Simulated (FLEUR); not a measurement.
# Bi2O3 (P-3m1) in FLEUR: convergence with fermiSmearingEnergy

Aim: find how far fermiSmearingEnergy must go before the results for Bi2O3 settle, at PBE. This setting moves, with any that are tied to it; all else stays.

Everything below comes from runs of FLEUR MaX-R8.1 (later development tree). Logs are shortened: lines on timing, memory, paths and dates and some standing lists are left out, and cuts for length are marked.

**1. Starting point**

It takes space group P-3m1 (No. 164, trigonal). The conventional cell has a = 3.854 Å, b = 3.854 Å, c = 5.927 Å, α = 90.00°, β = 90.00°, γ = 120.00°. Bi (site symmetry 3m) has 4 O at 2.30 to 2.34 Å as nearest neighbours. O (site symmetry -3m) has 6 Bi at 2.65 Å as nearest neighbours. O (site symmetry 3m) has 4 Bi at 2.30 to 2.34 Å as nearest neighbours.

Measurements of this composition are mostly on another form, of space group No. 14.

**2. With fermiSmearingEnergy 0.4 eV**

inp.xml reads:

```xml
<?xml version="1.0" encoding="UTF-8" standalone="no"?>
<fleurInput fleurInputVersion="0.39">
   <comment>
      Bi2O3                                                                                               
   </comment>
   <calculationSetup>
      <cutoffs Kmax="4.59" Gmax="14.2" GmaxXC="14.2" numbands="0"/>
      <scfLoop itmax="60" minDistance="0.00001" maxIterBroyd="15" imix="Anderson" alpha="0.05" precondParam="0.0" spinf="2.0" sdNocoIR="T"/>
      <coreElectrons ctail="T" frcor="F" kcrel="0" coretail_lmax="0"/>
      <xcFunctional name="pbe" relativisticCorrections="F"/>
      <magnetism jspins="1"/>
      <soc l_soc="F" theta="0.0" phi="0.0" spav="F"/>
      <expertModes spex="0" secvar="F"/>
      <geometryOptimization l_f="T" forcealpha="1.0" forcemix="BFGS" epsdisp="0.0005" epsforce="0.0002"/>
      <ldaU l_linMix="F" mixParam="0.05" spinf="1.0"/>
   </calculationSetup>
   <cell>
      <bzIntegration valenceElectrons="60.0" mode="hist" fermiSmearingEnergy="0.01469973">
         <kPointListSelection listName="default-1"/>
         <!-- k-points included here -->
         <xi:include xmlns:xi="http://www.w3.org/2001/XInclude" href="kpts.xml"> </xi:include>
      </bzIntegration>
      <!-- symmetry operations included here -->
      <xi:include xmlns:xi="http://www.w3.org/2001/XInclude" href="sym.xml"> </xi:include>
      <bulkLattice scale="1.0">
         <bravaisMatrix>
            <row-1>    7.2821034008091736     0.0000000000000000     0.0000000000000000</row-1>
            <row-2>   -3.6410517004045868     6.3064865381480288     0.0000000000000000</row-2>
            <row-3>    0.0000000000000000     0.0000000000000000    11.2008978088923339</row-3>
         </bravaisMatrix>
      </bulkLattice>
   </cell>
   <atomSpecies>
      <species name="Bismuth (Bi)" element="Bi" atomicNumber="83">
[... 16 lines left out ...]
         <mtSphere radius="1.57" gridPoints="527" logIncrement="0.02"/>
         <atomicCutoffs lmax="8" lnonsphr="6"/>
         <electronConfig flipSpins="F">
            <coreConfig>(1s1/2)</coreConfig>
            <valenceConfig>(2s1/2) (2p1/2) (2p3/2)</valenceConfig>
            <stateOccupation state="(2p1/2)" spinUp="0.666667" spinDown="0.666667"/>
            <stateOccupation state="(2p3/2)" spinUp="1.333333" spinDown="1.333333"/>
         </electronConfig>
         <energyParameters s="2" p="2" d="3" f="4"/>
         <lo type="SCLO" l="0" n="2" eDeriv="2"/>
         <lo type="SCLO" l="1" n="2" eDeriv="2"/>
         <lo type="SCLO" l="2" n="3" eDeriv="2"/>
      </species>
   </atomSpecies>
   <atomGroups>
      <atomGroup species="Bismuth (Bi)">
         <relPos label="                   1">1.000/3.000 -1.000/3.000 .2435176500</relPos>
         <relPos label="                   2">-1.000/3.000 1.000/3.000 -.2435176500</relPos>
         <force calculate="T" relaxXYZ="TTT"/>
      </atomGroup>
      <atomGroup species="Oxygen (O)">
         <relPos label="                   3">.0000000000 .0000000000 .0000000000</relPos>
         <force calculate="T" relaxXYZ="TTT"/>
      </atomGroup>
      <atomGroup species="Oxygen (O)">
         <relPos label="                   4">1.000/3.000 -1.000/3.000 -.3684812900</relPos>
         <relPos label="                   5">-1.000/3.000 1.000/3.000 .3684812900</relPos>
         <force calculate="T" relaxXYZ="TTT"/>
      </atomGroup>
   </atomGroups>
   <output dos="F" band="F" slice="F">
      <checks vchk="F" cdinf="F"/>
      <bandDOS minEnergy="-.5*Htr" maxEnergy="0.5*Htr" sigma="0.015" storeEVData="T"/>
      <vacuumDOS vacdos="F" integ="F" star="F" nstars="0" locx1="0.0" locy1="0.0" locx2="0.0" locy2="0.0" nstm="0" tworkf="0.0"/>
      <unfoldingBand unfoldBand="F" supercellX="1" supercellY="1" supercellZ="1"/>
      <plotting iplot="0" polar="F">
         <plot TwoD="T" vec1="  1.0  0.0  0.0" vec2="  0.0  1.0  0.0" vec3="  0.0  0.0  1.0" zero="  0.0  0.0  0.0" file="plot"/>
      </plotting>
      <chargeDensitySlicing numkpt="0" minEigenval="0.0" maxEigenval="0.0" nnne="0" pallst="F"/>
      <specialOutput eonly="F"/>
      <moessbauerParams electricFieldGradient="T" isomerShift="T" coreHyperfine="T" valenceHyperfine="T"/>
      <magneticCircularDichroism mcd="F" energyLo="-10.0" energyUp="0.0"/>
   </output>
  <!-- We include the file relax.xml here to enable relaxations (see documentation) -->
  <xi:include xmlns:xi="http://www.w3.org/2001/XInclude" href="relax.xml"> <xi:fallback/> </xi:include>
</fleurInput>
```

crystal.txt reads:

```
Bi2O3
&input cartesian=F /
3.8535231672  0.0000000000  0.0000000000
-1.9267615836  3.3372489569  0.0000000000
0.0000000000  0.0000000000  5.9272598622
1.8897261246
1.0 1.0 1.0

5
83 0.3333333333  0.6666666667  0.2435176500
83 0.6666666667  0.3333333333  0.7564823500
8 0.0000000000  0.0000000000  0.0000000000
8 0.3333333333  0.6666666667  0.6315187100
8 0.6666666667  0.3333333333  0.3684812900

&kpt div1=6 div2=6 div3=4 gamma=T /
```

Potentials or basis: all-electron, FLAPW.

Command:

```sh
$ inpgen -f crystal.txt -profile fastHighL
$ # inp.xml edited to the form shown
$ fleur_MPI
```

It took 4.9 min on 1 thread of Arm Neoverse V1, shared host; peak memory 0.11 GiB.

Results:

- Free energy: -1180647.8698 eV
- Largest force: 0.225 eV/Å
- Band gap on the k mesh: 1.17 eV, indirect (least direct gap 1.62 eV)
- Valence electrons inside the program's atomic spheres: Bi 18.03; O 4.94, 5.04 (radii Bi 2.42, O 1.57 bohr)

**3. With fermiSmearingEnergy 0.3 eV**

Changes to inp.xml since step 2:

```diff
@@ -17,3 +17,3 @@
    <cell>
-      <bzIntegration valenceElectrons="60.0" mode="hist" fermiSmearingEnergy="0.01469973">
+      <bzIntegration valenceElectrons="60.0" mode="hist" fermiSmearingEnergy="0.01102480">
          <kPointListSelection listName="default-1"/>
```

crystal.txt is that of step 2.

Potentials or basis: all-electron, FLAPW.

Command:

```sh
$ inpgen -f crystal.txt -profile fastHighL
$ # inp.xml edited to the form shown
$ fleur_MPI
```

Wall time 4.9 min (1 thread of Arm Neoverse V1, shared host); peak memory 0.11 GiB.

Results:

- Free energy: -1180647.8253 eV
- Largest force: 0.202 eV/Å
- Band gap on the k mesh: 1.15 eV, indirect (least direct gap 1.61 eV)
- Valence electrons inside the program's atomic spheres: Bi 18.03; O 4.95, 5.04 (radii Bi 2.42, O 1.57 bohr)

**4. With fermiSmearingEnergy 0.2 eV**

Changes to inp.xml since step 3:

```diff
@@ -17,3 +17,3 @@
    <cell>
-      <bzIntegration valenceElectrons="60.0" mode="hist" fermiSmearingEnergy="0.01102480">
+      <bzIntegration valenceElectrons="60.0" mode="hist" fermiSmearingEnergy="0.00734986">
          <kPointListSelection listName="default-1"/>
```

crystal.txt is that of step 3.

Command:

```sh
$ inpgen -f crystal.txt -profile fastHighL
$ # inp.xml edited to the form shown
$ fleur_MPI
```

Run time: 4.9 min. Hardware: 1 thread of Arm Neoverse V1, shared host; peak memory 0.11 GiB.

What came out:

```yaml
Free_energy: -1180647.8091 eV
Largest_force: 0.186 eV/Å
Band_gap_on_the_k_mesh: 1.14 eV, indirect (least direct gap 1.60 eV)
Valence_electrons_inside_the_program's_atomic_spheres: Bi 18.03; O 4.95, 5.04 (radii Bi 2.42, O 1.57 bohr)
```

**5. With fermiSmearingEnergy 0.1 eV**

Changes to inp.xml since step 4:

```diff
@@ -17,3 +17,3 @@
    <cell>
-      <bzIntegration valenceElectrons="60.0" mode="hist" fermiSmearingEnergy="0.00734986">
+      <bzIntegration valenceElectrons="60.0" mode="hist" fermiSmearingEnergy="0.00367493">
          <kPointListSelection listName="default-1"/>
```

crystal.txt is that of step 4.

Command:

```sh
$ inpgen -f crystal.txt -profile fastHighL
$ # inp.xml edited to the form shown
$ fleur_MPI
```

Run time: 5 min. Hardware: 1 thread of Arm Neoverse V1, shared host; peak memory 0.11 GiB.

Results:

```
Free energy                                           : -1180647.8063 eV
Largest force                                         : 0.180 eV/Å
Band gap on the k mesh                                : 1.14 eV, indirect (least direct gap 1.60 eV)
Valence electrons inside the program's atomic spheres : Bi 18.03; O 4.95, 5.04 (radii Bi 2.42, O 1.57 bohr)
```

**6. With fermiSmearingEnergy 0.05 eV**

Changes to inp.xml since step 5:

```diff
@@ -17,3 +17,3 @@
    <cell>
-      <bzIntegration valenceElectrons="60.0" mode="hist" fermiSmearingEnergy="0.00367493">
+      <bzIntegration valenceElectrons="60.0" mode="hist" fermiSmearingEnergy="0.00183747">
          <kPointListSelection listName="default-1"/>
```

crystal.txt is that of step 5.

Potentials or basis: all-electron, FLAPW.

Command:

```sh
$ inpgen -f crystal.txt -profile fastHighL
$ # inp.xml edited to the form shown
$ fleur_MPI
```

Run time: 4.9 min. Hardware: 1 thread of Arm Neoverse V1, shared host; peak memory 0.11 GiB.

What came out:

```yaml
Free_energy: -1180647.8063 eV
Largest_force: 0.180 eV/Å
Band_gap_on_the_k_mesh: 1.14 eV, indirect (least direct gap 1.60 eV)
Valence_electrons_inside_the_program's_atomic_spheres: Bi 18.03; O 4.95, 5.04 (radii Bi 2.42, O 1.57 bohr)
```

**7. With fermiSmearingEnergy 0.025 eV**

Changes to inp.xml since step 6:

```diff
@@ -17,3 +17,3 @@
    <cell>
-      <bzIntegration valenceElectrons="60.0" mode="hist" fermiSmearingEnergy="0.00183747">
+      <bzIntegration valenceElectrons="60.0" mode="hist" fermiSmearingEnergy="0.00091873">
          <kPointListSelection listName="default-1"/>
```

crystal.txt is that of step 6.

Command:

```sh
$ inpgen -f crystal.txt -profile fastHighL
$ # inp.xml edited to the form shown
$ fleur_MPI
```

Wall time 4.9 min (1 thread of Arm Neoverse V1, shared host); peak memory 0.11 GiB.

What came out:

```
Free energy                                           : -1180647.8063 eV
Largest force                                         : 0.180 eV/Å
Band gap on the k mesh                                : 1.14 eV, indirect (least direct gap 1.60 eV)
Valence electrons inside the program's atomic spheres : Bi 18.03; O 4.95, 5.04 (radii Bi 2.42, O 1.57 bohr)
```

**8. With fermiSmearingEnergy 0.01 eV**

Changes to inp.xml since step 7:

```diff
@@ -17,3 +17,3 @@
    <cell>
-      <bzIntegration valenceElectrons="60.0" mode="hist" fermiSmearingEnergy="0.00091873">
+      <bzIntegration valenceElectrons="60.0" mode="hist" fermiSmearingEnergy="0.00036749">
          <kPointListSelection listName="default-1"/>
```

crystal.txt is that of step 7.

Potentials or basis: all-electron, FLAPW.

Command:

```sh
$ inpgen -f crystal.txt -profile fastHighL
$ # inp.xml edited to the form shown
$ fleur_MPI
```

The program printed:

```text
Welcome to FLEUR        (www.flapw.de)
      MaX-Release 8.1          (www.max-centre.eu)

 ========== k-point set info ==========
 Selected k-point list: default-1
 k-point list type: mesh
 6 x 6 x 4
 Number of k points: 24

 ------------Calculation Setup---------------------------
 Number of MPI-tasks      :            1
 Number of PE/node        :            1
 Number of OMP-threads    :            1
 Most efficient MPI parallelization for:
           1           2           3           4           6           8          12          24
 Additional eigenvalue parallelization possible
 Number of basis functions:         1031
 Approximate size of matrices (H+S) per k-point:         0.016 GB
 --------------------------------------------------------
 Iteration:     1   Distance:      28.83572200 me/bohr^3
 Iteration:     2   Distance:      24.36586348 me/bohr^3
 Iteration:     3   Distance:       9.75049402 me/bohr^3
 Iteration:     4   Distance:      10.75105664 me/bohr^3
 Iteration:     5   Distance:       1.52780949 me/bohr^3
 Iteration:     6   Distance:       1.09597430 me/bohr^3
 Iteration:     7   Distance:       1.06764576 me/bohr^3
 Iteration:     8   Distance:       0.46795487 me/bohr^3
 Iteration:     9   Distance:       0.21855206 me/bohr^3
 Iteration:    10   Distance:       0.08179723 me/bohr^3
 Iteration:    11   Distance:       0.01944677 me/bohr^3
 Iteration:    12   Distance:       0.01377224 me/bohr^3
 Iteration:    13   Distance:       0.00263140 me/bohr^3
 Iteration:    14   Distance:       0.00047260 me/bohr^3
 Iteration:    15   Distance:       0.00071445 me/bohr^3
 Iteration:    16   Distance:       0.00057319 me/bohr^3
 Iteration:    17   Distance:       0.00029506 me/bohr^3
 Iteration:    18   Distance:       0.00019320 me/bohr^3
 Iteration:    19   Distance:       0.00004283 me/bohr^3
 Iteration:    20   Distance:       0.00001860 me/bohr^3
 Iteration:    21   Distance:       0.00001710 me/bohr^3
 Iteration:    22   Distance:       0.00000319 me/bohr^3
 Reset of history

 ********************************************************************
 Run finished successfully
 Stop message:
   Structural relaxation: new displacements generated
 ********************************************************************
```

Run time: 5 min. Hardware: 1 thread of Arm Neoverse V1, shared host; peak memory 0.11 GiB.

Results:

```
Free energy                                           : -1180647.8063 eV
Largest force                                         : 0.180 eV/Å
Band gap on the k mesh                                : 1.14 eV, indirect (least direct gap 1.60 eV)
Valence electrons inside the program's atomic spheres : Bi 18.03; O 4.95, 5.04 (radii Bi 2.42, O 1.57 bohr)
```

**9. The series at a glance**

| fermiSmearingEnergy | energy less the tightest run, at zero smearing (meV/atom) | largest force (eV/Å) | gap on the mesh (eV) | SCF cycles | CPU time (s) | peak memory (GiB) |
| --- | --- | --- | --- | --- | --- | --- |
| 0.4 eV | 12.53 | 0.225 | 1.168 | 23 | 300 | 0.11 |
| 0.3 eV | 4.43 | 0.202 | 1.151 | 23 | 290 | 0.11 |
| 0.2 eV | 0.83 | 0.186 | 1.141 | 23 | 290 | 0.11 |
| 0.1 eV | 0.02 | 0.180 | 1.138 | 23 | 300 | 0.11 |
| 0.05 eV | 0.00 | 0.180 | 1.138 | 23 | 300 | 0.11 |
| 0.025 eV | 0.00 | 0.180 | 1.138 | 23 | 290 | 0.11 |
| 0.01 eV | 0.00 | 0.180 | 1.138 | 23 | 300 | 0.11 |

Against the tightest run, the energy stays within 1 meV/atom from 0.2 eV on; the largest force stays within 0.005 eV/Å from 0.1 eV on; the gap on the mesh stays within 0.01 eV from 0.2 eV on. The tightest run that finished is the yardstick and may itself not be fully converged.

Caveats: spin-orbit coupling is left out, which as a rule narrows the gap of such compounds by several tenths of an eV.
